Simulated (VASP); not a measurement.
This VASP 6.6.1 run on SiC (Moissanite 3C) needs a look.

Contents of INCAR:

```
PREC = Accurate ; ENCUT = 520
EDIFF = 1E-7 ; ISMEAR = 0
SIGMA = 0.05 ; LREAL = False
LASPH = True ; NELM = 53
ALGO = Normal ; ISIF = 2
LWAVE = False ; LCHARG = False
METAGGA = R2SCAN ; LMIXTAU = True
IVDW = 12 ; VDW_S6 = 1.0
VDW_S8 = 0.78981345 ; VDW_A1 = 0.49484001
VDW_A2 = 5.73083694 ; LORBIT = 11
NEDOS = 1001
```

Contents of KPOINTS:

```
Automatic mesh
0
Gamma
  1 1 1
```

POSCAR

```
SiC
1.0
    0.0000000000      2.1790000000      2.1790000000
    2.1790000000      0.0000000000      2.1790000000
    2.1790000000      2.1790000000      0.0000000000
Si C
1 1
Cartesian
    0.0000000000      0.0000000000      0.0000000000
    3.2685000000      3.2685000000      3.2685000000
```

Potentials or basis: VASP PAW PBE potentials, release 54 (Si, C).

Command:

```sh
$ cat potpaw_PBE.54/Si/POTCAR potpaw_PBE.54/C/POTCAR > POTCAR
$ mpirun -np 1 vasp_std > vasp.out
```

OUTCAR:

```text
PREC = Accurate
   ENCUT = 520
   EDIFF = 1E-7
   ISMEAR = 0
   LREAL = False
   LASPH = True
   NELM = 53
   ISIF = 2
   METAGGA = R2SCAN
   IVDW = 12
   LORBIT = 11
 IVDW          = 12

 ion  position               nearest neighbor table
   1  0.000  0.000  0.000-   2 1.89   2 1.89   2 1.89   2 1.89
   2  0.750  0.750  0.750-   1 1.89   1 1.89   1 1.89   1 1.89

  LATTYP: Found a face centered cubic cell.
 ALAT       =     4.3580000000

  Lattice vectors:

[... 174 lines left out ...]
  -------------------------------------------------------------------------------------
  Total       4.41759     4.41759     4.41759    -0.00000     0.00000    -0.00000
  in kB     342.05341   342.05341   342.05341    -0.00000     0.00000    -0.00000
  external pressure =      342.05 kB  Pullay stress =        0.00 kB

 VOLUME and BASIS-vectors are now :
 -----------------------------------------------------------------------------
  energy-cutoff  :      520.00
  volume of cell :       20.69
      direct lattice vectors                 reciprocal lattice vectors
     0.000000000  2.179000000  2.179000000    -0.229463056  0.229463056  0.229463056
     2.179000000  0.000000000  2.179000000     0.229463056 -0.229463056  0.229463056
     2.179000000  2.179000000  0.000000000     0.229463056  0.229463056 -0.229463056

 POSITION                                       TOTAL-FORCE (eV/Angst)
 -----------------------------------------------------------------------------------
      0.00000      0.00000      0.00000        -0.000000     -0.000000     -0.000000
      3.26850      3.26850      3.26850         0.000000      0.000000      0.000000
 -----------------------------------------------------------------------------------
    total drift:                                0.000000      0.000000      0.000000

  FREE ENERGIE OF THE ION-ELECTRON SYSTEM (eV)
  ---------------------------------------------------
  free  energy   TOTEN  =        -1.2740010152 eV

  energy  without entropy=       -1.2740010152  energy(sigma->0) =       -1.27400102

 total charge

# of ion       s       p       d       tot
------------------------------------------
    1        0.529   0.447   0.000   0.976
    2        0.444   2.443   0.000   2.888
--------------------------------------------------
tot          0.974   2.890   0.000   3.864
```

On the terminal:

```text
POSCAR found type information on POSCAR SiC
 POSCAR found :  2 types and       2 ions
 scaLAPACK will be used
 -----------------------------------------------------------------------------
|                                                                             |
|                                                                             |
|     You enforced a specific xc type in the INCAR file but a different       |
|     I HOPE YOU KNOW WHAT YOU ARE DOING!                                     |
|                                                                             |
 -----------------------------------------------------------------------------

 LDA part: xc-table for (None), standard interpolation
 POSCAR, INCAR and KPOINTS ok, starting setup
 FFT: planning ... GRIDC
 FFT: planning ... GRID_SOFT
 FFT: planning ... GRID
 WAVECAR not read
 entering main loop
```

Diagnose the run.

The run converged. The input holds a flaw that was put in on purpose: tetrahedra on too few k points (ISMEAR = -5; k = 1 × 1 × 1). The program doesn't stop on it, so the numbers can't be trusted though the run ends normally.

Cost: the VASP run behind this (2 atoms in its input) needed 14 s (wall time) on one MPI rank of Intel Xeon Platinum 8375C (Ice Lake). The host was shared, so the time is rough.
